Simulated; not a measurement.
# NbTe2 (C2/m): one cell, many starting occupations (series 2), part 2 of 2

DFT+U has many self-consistent solutions. How far apart do the states of NbTe2 (C2/m) lie when only the starting occupations change? Cell and atoms stay fixed.

DFT r²SCAN+U (U_eff = 1 eV on Nb d), plane waves, PAW. The steps go on from the part before.

## Step 5: Random orbitals: fully mixed, one electron more

File input.yaml:

```yaml
crystal:
  lattice:
    - [7.36821421, -1.82099993, 0.0]
    - [7.36821421, 1.82099993, 0.0]
    - [-3.26999877, 0.0, 8.78621918]
  atoms:
    - { symbol: Nb, position: [0.6397, 0.6397, 0.2912], spin: 2.0 }
    - { symbol: Nb, position: [0.3603, 0.3603, 0.7088], spin: 2.0 }
    - { symbol: Nb, position: [0.0, 0.0, 0.0], spin: 2.0 }
    - { symbol: Te, position: [0.297, 0.297, 0.3792] }
    - { symbol: Te, position: [0.703, 0.703, 0.6208] }
    - { symbol: Te, position: [0.9961, 0.9961, 0.6902] }
    - { symbol: Te, position: [0.0039, 0.0039, 0.3098] }
    - { symbol: Te, position: [0.6497, 0.6497, 0.0096] }
    - { symbol: Te, position: [0.3503, 0.3503, 0.9904] }
basis:
  ecutwfc: 500
  ecutrho_ratio: 4
kpoints:
  mp_grid: { grid: [5, 5, 2] }
hamiltonian:
  xc: r2scan
  hubbard:
    sites:
      - { site: 0, l: d, u_eff: 1.0, starting_ns: [{ spin: up, occupation_matrix: s0up }, { spin: down, occupation_matrix: s0down }] }
      - { site: 1, l: d, u_eff: 1.0, starting_ns: [{ spin: up, occupation_matrix: s1up }, { spin: down, occupation_matrix: s1down }] }
      - { site: 2, l: d, u_eff: 1.0, starting_ns: [{ spin: up, occupation_matrix: s2up }, { spin: down, occupation_matrix: s2down }] }
    occupation_matrices:
      s0up:
        matrix:
          - [0.19128, 0.15842, -0.06, -0.28853, 0.14638]
          - [0.15842, 0.42839, -0.20345, -0.29373, -0.26157]
          - [-0.06, -0.20345, 0.12461, 0.11625, 0.17301]
          - [-0.28853, -0.29373, 0.11625, 0.50882, -0.20589]
          - [0.14638, -0.26157, 0.17301, -0.20589, 0.7469]
      s0down:
        matrix:
          - [0.02, 0.0, 0.0, 0.0, 0.0]
          - [0.0, 0.02, 0.0, 0.0, 0.0]
          - [0.0, 0.0, 0.02, 0.0, 0.0]
          - [0.0, 0.0, 0.0, 0.02, 0.0]
          - [0.0, 0.0, 0.0, 0.0, 0.02]
      s1up:
        matrix:
          - [0.33835, -0.24045, -0.26487, -0.20634, 0.17476]
          - [-0.24045, 0.27591, 0.34248, -0.03347, -0.03742]
          - [-0.26487, 0.34248, 0.51336, -0.1912, 0.03586]
          - [-0.20634, -0.03347, -0.1912, 0.63609, -0.35421]
          - [0.17476, -0.03742, 0.03586, -0.35421, 0.23629]
      s1down:
        matrix:
          - [0.02, 0.0, 0.0, 0.0, 0.0]
          - [0.0, 0.02, 0.0, 0.0, 0.0]
          - [0.0, 0.0, 0.02, 0.0, 0.0]
          - [0.0, 0.0, 0.0, 0.02, 0.0]
          - [0.0, 0.0, 0.0, 0.0, 0.02]
      s2up:
        matrix:
          - [0.09111, 0.21397, 0.10614, -0.03363, -0.06568]
          - [0.21397, 0.68536, 0.33689, -0.15883, -0.06986]
          - [0.10614, 0.33689, 0.19267, -0.0971, 0.00594]
          - [-0.03363, -0.15883, -0.0971, 0.19041, -0.31155]
          - [-0.06568, -0.06986, 0.00594, -0.31155, 0.84044]
      s2down:
        matrix:
          - [0.02, 0.0, 0.0, 0.0, 0.0]
          - [0.0, 0.02, 0.0, 0.0, 0.0]
          - [0.0, 0.0, 0.02, 0.0, 0.0]
          - [0.0, 0.0, 0.0, 0.02, 0.0]
          - [0.0, 0.0, 0.0, 0.0, 0.02]
    ns_hold: { iters: 12 }
scf:
  occupations: { method: gaussian, width: 0.05 }
  lower_state_search: "off"
  max_iter: 150
output:
  forces: true
  stress: true
  eigenvalues: true
  populations: true
  hubbard: { sites: [{ site: 0, l: d }, { site: 1, l: d }, { site: 2, l: d }] }
magnetization:
  spin_polarized: true
```

The typed matrices are held for 12 cycles.

Run with:

```console
dft run input.yaml --threads 8 --pin off --max-ram 12288MiB --backend cpu --events-out ev --progress --plain --runs-dir out
```

Output (excerpt; [...] marks lines left out):

```text
Warning: crystal.symmetry: narrowed to the stabiliser of the occupation matrices — unitary ops 4 → 1; lowered by the specified shells (site 0, l: d), (site 1, l: d), (site 2, l: d); largest admitted image defect 4.4e-16, smallest excluded 5.5e-1 — at a splitting's scale: the group the [...]
Warning: RAYON_NUM_THREADS=8 ignored (pool sized by the plan → 8); use --threads N
[...]
Nb: projections on atomic orbitals take those of the free atom [Ar 3d10] 4s2 4p6 4d4 5s1, of charge +0.00 (hamiltonian.pseudopotentials.projection_atoms); the dataset's partial waves leave at most 4.9e-6 of an orbital's norm unspanned inside its sphere
Te: projections on atomic orbitals take those of the free atom [Kr] 4d10 5s2 5p4, of charge +0.00 (hamiltonian.pseudopotentials.projection_atoms); the dataset's partial waves leave at most 7.8e-6 of an orbital's norm unspanned inside its sphere
[...]
Pseudopotentials: kind: paw
Pseudopotential: Nb, paw, valence charge 13, recommended cutoff 500 eV (meta_gga), Nb.paw
Pseudopotential: Te, paw, valence charge 16, recommended cutoff 500 eV (meta_gga), Te.paw
Functional definition: r2SCAN
[...]
Crystal: 9 atoms, lattice volume = 235.779 Å³
[...]
WARN: hamiltonian.hubbard: on 4 of 6 specified blocks the occupation matrix of this SCF's result fails the test of the specified filling. At site 0 ↑ (sites count from 0 in the list of atoms of the cell that this SCF solves) the least filled combination of the orbitals specified full has [...]
  Nb1 d_4D: site group Cs (m)
  Nb1 d_4D up     Tr n = 2.1598  λ = 0.337 0.430 0.439 0.471 0.483  [x2-y2 0.87 A'(1.00) | z2 0.96 A'(1.00) | yz 1.00 A''(1.00) | xy 1.00 A''(1.00) | xz 0.90 A'(1.00)]
  Nb1 d_4D dn     Tr n = 2.1682  λ = 0.341 0.431 0.439 0.470 0.487  [x2-y2 0.88 A'(1.00) | z2 0.96 A'(1.00) | yz 1.00 A''(1.00) | xy 1.00 A''(1.00) | xz 0.90 A'(1.00)]
  specified occupation → Nb1 d_4D up: matrix, ‖Δ‖_F = 1.0729, Tr Δ = -0.1598, displaced = 1.1861, d_λ = 0.9649; orbital distance = 1.7040
  specified occupation → Nb1 d_4D dn: matrix, ‖Δ‖_F = 0.9318, Tr Δ = -2.0682, displaced = 1.0341, d_λ = 0.9318; orbital distance = 0.0000
  Nb2 d_4D: site group C2h (2/m)
  Nb2 d_4D up     Tr n = 2.2343  λ = 0.301 0.417 0.440 0.527 0.550  [x2-y2 0.77 Ag(1.00) | z2 0.77 Ag(1.00) | xy 1.00 Bg(1.00) | yz 1.00 Bg(1.00) | xz 0.62 Ag(1.00)]
  Nb2 d_4D dn     Tr n = 2.1925  λ = 0.298 0.415 0.435 0.500 0.544  [x2-y2 0.77 Ag(1.00) | z2 0.78 Ag(1.00) | xy 1.00 Bg(1.00) | yz 1.00 Bg(1.00) | xz 0.62 Ag(1.00)]
  specified occupation → Nb2 d_4D up: matrix, ‖Δ‖_F = 1.0854, Tr Δ = -0.2343, displaced = 1.1964, d_λ = 0.8860; orbital distance = 1.7783
  specified occupation → Nb2 d_4D dn: matrix, ‖Δ‖_F = 0.9544, Tr Δ = -2.0925, displaced = 1.0462, d_λ = 0.9544; orbital distance = 0.0000
  Tr n, λ and their labels are of the run-group-symmetrised matrices; stabiliser: 4 of 8 elements of G0×{1,Θ} (closed), max defect 4.6e-5 at τ = 1.1e-3
```

Run time: 3 min. Hardware: 8 threads of Arm Neoverse V1, shared host; peak memory 2.4 GiB.

It ends with no gap, pressure 1.4 GPa, no moment over 0.05 μB in any sphere, largest force component 0.50 eV/Å, 1 symmetry operation imposed. The program reports that the typed filling wasn't kept.

The shells' filling, with natural orbitals sorted by occupation:

| shell | channel | electrons | over 0.8 | 0.2 to 0.8 | under 0.2 |
| --- | --- | --- | --- | --- | --- |
| Nb 4d (atom 1) | up | 2.16 | 0 | 5 | 0 |
| Nb 4d (atom 1) | down | 2.17 | 0 | 5 | 0 |
| Nb 4d (atom 3) | up | 2.23 | 0 | 5 | 0 |
| Nb 4d (atom 3) | down | 2.19 | 0 | 5 | 0 |

## Step 6: Random orbitals: drawn by pairs, second filling

input.yaml, as its differences from that of step 5:

```diff
@@ -6,5 +6,5 @@
   atoms:
-    - { symbol: Nb, position: [0.6397, 0.6397, 0.2912], spin: 2.0 }
-    - { symbol: Nb, position: [0.3603, 0.3603, 0.7088], spin: 2.0 }
-    - { symbol: Nb, position: [0.0, 0.0, 0.0], spin: 2.0 }
+    - { symbol: Nb, position: [0.6397, 0.6397, 0.2912], spin: 1.0 }
+    - { symbol: Nb, position: [0.3603, 0.3603, 0.7088], spin: 1.0 }
+    - { symbol: Nb, position: [0.0, 0.0, 0.0], spin: 1.0 }
     - { symbol: Te, position: [0.297, 0.297, 0.3792] }
@@ -30,7 +30,7 @@
         matrix:
-          - [0.19128, 0.15842, -0.06, -0.28853, 0.14638]
-          - [0.15842, 0.42839, -0.20345, -0.29373, -0.26157]
-          - [-0.06, -0.20345, 0.12461, 0.11625, 0.17301]
-          - [-0.28853, -0.29373, 0.11625, 0.50882, -0.20589]
-          - [0.14638, -0.26157, 0.17301, -0.20589, 0.7469]
+          - [0.97, 0.0, 0.0, 0.0, 0.0]
+          - [0.0, 0.02, 0.0, 0.0, 0.0]
+          - [0.0, 0.0, 0.02, 0.0, 0.0]
+          - [0.0, 0.0, 0.0, 0.02, 0.0]
+          - [0.0, 0.0, 0.0, 0.0, 0.02]
       s0down:
@@ -44,7 +44,7 @@
         matrix:
-          - [0.33835, -0.24045, -0.26487, -0.20634, 0.17476]
-          - [-0.24045, 0.27591, 0.34248, -0.03347, -0.03742]
-          - [-0.26487, 0.34248, 0.51336, -0.1912, 0.03586]
-          - [-0.20634, -0.03347, -0.1912, 0.63609, -0.35421]
-          - [0.17476, -0.03742, 0.03586, -0.35421, 0.23629]
+          - [0.97, 0.0, 0.0, 0.0, 0.0]
+          - [0.0, 0.02, 0.0, 0.0, 0.0]
+          - [0.0, 0.0, 0.02, 0.0, 0.0]
+          - [0.0, 0.0, 0.0, 0.02, 0.0]
+          - [0.0, 0.0, 0.0, 0.0, 0.02]
       s1down:
@@ -58,7 +58,7 @@
         matrix:
-          - [0.09111, 0.21397, 0.10614, -0.03363, -0.06568]
-          - [0.21397, 0.68536, 0.33689, -0.15883, -0.06986]
-          - [0.10614, 0.33689, 0.19267, -0.0971, 0.00594]
-          - [-0.03363, -0.15883, -0.0971, 0.19041, -0.31155]
-          - [-0.06568, -0.06986, 0.00594, -0.31155, 0.84044]
+          - [0.97, 0.0, 0.0, 0.0, 0.0]
+          - [0.0, 0.02, 0.0, 0.0, 0.0]
+          - [0.0, 0.0, 0.02, 0.0, 0.0]
+          - [0.0, 0.0, 0.0, 0.02, 0.0]
+          - [0.0, 0.0, 0.0, 0.0, 0.02]
       s2down:
```

The typed matrices put 0.97 on the chosen orbitals and 0.02 on the others, and are held for 12 cycles.

Run with:

```console
dft run input.yaml --threads 8 --pin off --max-ram 12288MiB --backend cpu --events-out ev --progress --plain --runs-dir out
```

Output (excerpt; [...] marks lines left out):

```text
Warning: RAYON_NUM_THREADS=8 ignored (pool sized by the plan → 8); use --threads N
[...]
Nb: projections on atomic orbitals take those of the free atom [Ar 3d10] 4s2 4p6 4d4 5s1, of charge +0.00 (hamiltonian.pseudopotentials.projection_atoms); the dataset's partial waves leave at most 4.9e-6 of an orbital's norm unspanned inside its sphere
Te: projections on atomic orbitals take those of the free atom [Kr] 4d10 5s2 5p4, of charge +0.00 (hamiltonian.pseudopotentials.projection_atoms); the dataset's partial waves leave at most 7.8e-6 of an orbital's norm unspanned inside its sphere
[...]
[... 4 set-up lines as earlier in the session ...]
[...]
Crystal: 9 atoms, lattice volume = 235.779 Å³
Basis set: ecut = 500 eV, 5995 PW (Γ), FFT grids on a1−a2, a2, a3, exchange–correlation on 108×240×288 points (64 copies of the dense FFT grid, shifted against one another)
[...]
WARN: hamiltonian.hubbard: on 4 of 6 specified blocks the occupation matrix of this SCF's result fails the test of the specified filling. At site 0 ↑ (sites count from 0 in the list of atoms of the cell that this SCF solves) the least filled combination of the orbitals specified full has [...]
  Nb1 d_4D dn     Tr n = 2.1599  λ = 0.337 0.430 0.439 0.471 0.483  [x2-y2 0.87 A'(1.00) | z2 0.96 A'(1.00) | yz 1.00 A''(1.00) | xy 1.00 A''(1.00) | xz 0.90 A'(1.00)]
  specified occupation → Nb1 d_4D up: matrix, ‖Δ‖_F = 0.9977, Tr Δ = -1.1181, displaced = 1.1013, d_λ = 0.9401; orbital distance = 1.4099
  specified occupation → Nb1 d_4D dn: matrix, ‖Δ‖_F = 0.9283, Tr Δ = -2.0599, displaced = 1.0300, d_λ = 0.9283; orbital distance = 0.0000
  Nb2 d_4D: site group C2h (2/m)
  Nb2 d_4D up     Tr n = 2.1926  λ = 0.298 0.415 0.435 0.500 0.544  [x2-y2 0.77 Ag(1.00) | z2 0.78 Ag(1.00) | xy 1.00 Bg(1.00) | yz 1.00 Bg(1.00) | xz 0.62 Ag(1.00)]
  Nb2 d_4D dn     Tr n = 2.2341  λ = 0.301 0.417 0.440 0.527 0.550  [x2-y2 0.77 Ag(1.00) | z2 0.77 Ag(1.00) | xy 1.00 Bg(1.00) | yz 1.00 Bg(1.00) | xz 0.62 Ag(1.00)]
  specified occupation → Nb2 d_4D up: matrix, ‖Δ‖_F = 1.0202, Tr Δ = -1.1426, displaced = 1.1180, d_λ = 0.9047; orbital distance = 1.3014
  specified occupation → Nb2 d_4D dn: matrix, ‖Δ‖_F = 0.9748, Tr Δ = -2.1341, displaced = 1.0671, d_λ = 0.9748; orbital distance = 0.0000
  Tr n, λ and their labels are of the run-group-symmetrised matrices; stabiliser: 4 of 8 elements of G0×{1,Θ} (closed), max defect 1.9e-15 at τ = 1.1e-3
```

It took 61 s on 8 threads of Arm Neoverse V1, shared host; peak memory 2.3 GiB.

It ends with no gap, pressure 1.4 GPa, no moment over 0.05 μB in any sphere, largest force component 0.50 eV/Å, 4 symmetry operations imposed. The program reports that the typed filling wasn't kept.

How the shells are filled (orbitals counted by the eigenvalues of the occupation matrices):

| shell | channel | electrons | over 0.8 | 0.2 to 0.8 | under 0.2 |
| --- | --- | --- | --- | --- | --- |
| Nb 4d (atom 1) | up | 2.17 | 0 | 5 | 0 |
| Nb 4d (atom 1) | down | 2.16 | 0 | 5 | 0 |
| Nb 4d (atom 3) | up | 2.19 | 0 | 5 | 0 |
| Nb 4d (atom 3) | down | 2.23 | 0 | 5 | 0 |

## Step 7: The states in order of energy

What follows sums up all 2 parts.

Energies count from the lowest free state and have the smearing extrapolated to zero.

| start | energy (meV/atom) | gap (eV) | pressure (GPa) | largest moment (μB) | SCF cycles | time |
| --- | --- | --- | --- | --- | --- | --- |
| natural orbitals of the symmetric run, filled by rank (earlier series) | 0.0 | metal | 1.4 | 0.03 | 36 | 72 s |
| random orbitals: fully mixed, first filling | 0.0 | metal | 1.4 | 0.03 | 43 | 3.4 min |
| random orbitals: single harmonics, first filling | 0.0 | metal | 1.4 | 0.03 | 42 | 2.3 min |
| random orbitals: fully mixed, one electron more | 0.0 | metal | 1.4 | 0.03 | 40 | 3 min |
| random orbitals: drawn by pairs, second filling | 0.0 | metal | 1.4 | 0.03 | 36 | 61 s |
| random orbitals: single harmonics, second filling | 0.0 | metal | 1.4 | 0.03 | 32 | 1.8 min |

The 6 free runs end within about 1 meV/atom of each other. The lowest state found need not be the ground state, and the geometry wasn't relaxed for any of them.
